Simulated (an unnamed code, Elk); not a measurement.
Files that Elk wrote for AlIr, in atomic units. Computed with Elk 11.2.3 with local patches, DFT, PBE, all-electron APW+lo, Dirac cores, scalar-relativistic bands.

```xyz
2
Lattice="2.9946 0.0000 0.0000 0.0000 2.9946 0.0000 0.0000 0.0000 2.9946" Properties=species:S:1:pos:R:3 pbc="T T T"
Al    0.0000    0.0000    0.0000
Ir    1.4973    1.4973    1.4973
```

Structure from Materials Project entry mp-1885 (possibly hypothetical), not relaxed further.

The runs use a Γ-centred 10×10×10 k mesh, Fermi–Dirac smearing of 0.0272 eV, R·Kmax = 8 on the mean sphere radius, lmax = 10, no spin polarisation; Elk's stock basis has no local orbital for empty d or f shells, so empty levels can lie too high; the unnamed code's LAPW agrees with Elk's plain run of this crystal in finding no gap (where the two part, Elk's levels and gaps are left out).

LINENGY.OUT

```
Species : 1 (Al), atom : 1
 APW functions :
  l = 0, energy derivative = 0 :   0.1500000000    
  l = 1, energy derivative = 0 :   0.1500000000    
  l = 2, energy derivative = 0 :   0.1500000000    
  l = 3, energy derivative = 0 :   0.1500000000    
  l = 4, energy derivative = 0 :   0.1500000000    
  l = 5, energy derivative = 0 :   0.1500000000    
  l = 6, energy derivative = 0 :   0.1500000000    
  l = 7, energy derivative = 0 :   0.1500000000    
  l = 8, energy derivative = 0 :   0.1500000000    
  l = 9, energy derivative = 0 :   0.1500000000    
  l = 10, energy derivative = 0 :   0.1500000000    
 local-orbital functions :
  l.o. = 1, l = 0, energy derivative = 0 :   0.1500000000    
  l.o. = 1, l = 0, energy derivative = 1 :   0.1500000000    
  l.o. = 2, l = 1, energy derivative = 0 :   0.1500000000    
  l.o. = 2, l = 1, energy derivative = 1 :   0.1500000000    
  l.o. = 3, l = 1, energy derivative = 0 :   0.1500000000    
  l.o. = 3, l = 1, energy derivative = 0 :   -1.916526105    
  l.o. = 4, l = 1, energy derivative = 0 :   0.1500000000    
  l.o. = 4, l = 1, energy derivative = 1 :   0.1500000000    
  l.o. = 4, l = 1, energy derivative = 2 :   0.1500000000    
Species : 2 (Ir), atom : 1
 APW functions :
  l = 0, energy derivative = 0 :   0.1500000000    
  l = 1, energy derivative = 0 :   0.1500000000    
  l = 2, energy derivative = 0 :   0.1500000000    
  l = 3, energy derivative = 0 :   0.1500000000    
  l = 4, energy derivative = 0 :   0.1500000000    
  l = 5, energy derivative = 0 :   0.1500000000    
  l = 6, energy derivative = 0 :   0.1500000000    
  l = 7, energy derivative = 0 :   0.1500000000    
  l = 8, energy derivative = 0 :   0.1500000000    
  l = 9, energy derivative = 0 :   0.1500000000    
  l = 10, energy derivative = 0 :   0.1500000000    
 local-orbital functions :
  l.o. = 1, l = 0, energy derivative = 0 :   0.1500000000    
  l.o. = 1, l = 0, energy derivative = 1 :   0.1500000000    
  l.o. = 2, l = 1, energy derivative = 0 :   0.1500000000    
  l.o. = 2, l = 1, energy derivative = 1 :   0.1500000000    
  l.o. = 3, l = 2, energy derivative = 0 :   0.1500000000    
  l.o. = 3, l = 2, energy derivative = 1 :   0.1500000000    
  l.o. = 4, l = 3, energy derivative = 0 :   0.1500000000    
  l.o. = 4, l = 3, energy derivative = 1 :   0.1500000000    
  l.o. = 5, l = 3, energy derivative = 0 :   0.1500000000    
  l.o. = 5, l = 3, energy derivative = 0 :   -1.616891612    
  l.o. = 6, l = 1, energy derivative = 0 :   0.1500000000    
  l.o. = 6, l = 1, energy derivative = 0 :   -1.342248214    
  l.o. = 7, l = 2, energy derivative = 0 :   0.1500000000    
  l.o. = 7, l = 2, energy derivative = 0 :   0.4497435399    
  l.o. = 8, l = 3, energy derivative = 0 :   0.1500000000    
  l.o. = 8, l = 3, energy derivative = 1 :   0.1500000000    
  l.o. = 8, l = 3, energy derivative = 2 :   0.1500000000
```

EVALCORE.OUT

```
Species :    1 (Al), atom :    1
 n =  1, l =  0, k =  1 :   -54.88328844    
 n =  2, l =  0, k =  1 :   -3.332832633    
Species :    2 (Ir), atom :    1
 n =  1, l =  0, k =  1 :   -2793.109863    
 n =  2, l =  0, k =  1 :   -487.7027179    
 n =  2, l =  1, k =  1 :   -467.0935895    
 n =  2, l =  1, k =  2 :   -407.2708692    
 n =  3, l =  0, k =  1 :   -113.5598666    
 n =  3, l =  1, k =  1 :   -104.3412148    
 n =  3, l =  1, k =  2 :   -91.24127889    
 n =  3, l =  2, k =  2 :   -75.87741510    
 n =  3, l =  2, k =  3 :   -73.04698046    
 n =  4, l =  0, k =  1 :   -23.70592342    
 n =  4, l =  1, k =  1 :   -19.81782928    
 n =  4, l =  1, k =  2 :   -16.71944811    
 n =  4, l =  2, k =  2 :   -10.35363740    
 n =  4, l =  2, k =  3 :   -9.778515485    
 n =  5, l =  0, k =  1 :   -2.927986622
```

Task: The reference level, the Fermi level, lies at 0.48300 Ha. How far below it, in eV, is the 2s level of the first atom?

Result: 103.83 eV.

Wall time of the runs with 2 atoms in the input: unnamed code, 24 s on one thread of Intel Xeon Platinum 8581C (Emerald Rapids). The unnamed code was a development build.
